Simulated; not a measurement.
MnPd, 2 atoms in the cell. Symmetry: Pm-3m, No. 221, cubic system. The conventional cell has a = 3.110 Å, b = 3.110 Å, c = 3.110 Å, α = 90.00°, β = 90.00°, γ = 90.00°. Around Pd (site symmetry m-3m) lie 8 Mn at 2.69 Å. Mn (site symmetry m-3m) is surrounded by 8 Pd at 2.69 Å. The cell comes from a database or a generator and needn't be the stable form of this composition.

| Quantity | Value |
| --- | --- |
| Program | unnamed code |
| Task | single point |
| Functional | PBE |
| Potentials or basis | built-in PAW |
| Cutoff | 420 eV (not typed: the program's choice for these potentials) |
| k mesh | 9 × 9 × 9 |
| Occupations | gaussian, width 0.022 eV |
| Spin | collinear spin, ferromagnetic start |
| Starting moments | [0.0, 4.0] μB |

Potentials or basis: built-in PAW.

Command:

```bash
$ dft run input.yaml --threads 2 --pin off --max-ram 5632MiB --backend cpu --events-out ev --progress --plain --runs-dir out
```

Hardware: 2 threads of Arm Neoverse V1 (shared host).

Question: How long does it take, and how much memory?

Answer: Wall time 3.4 s on 2 threads of Arm Neoverse V1, on a shared host, peak memory 0.33 GiB. Counts: scf iterations 12, plane waves 619, k points 35, bands 23.
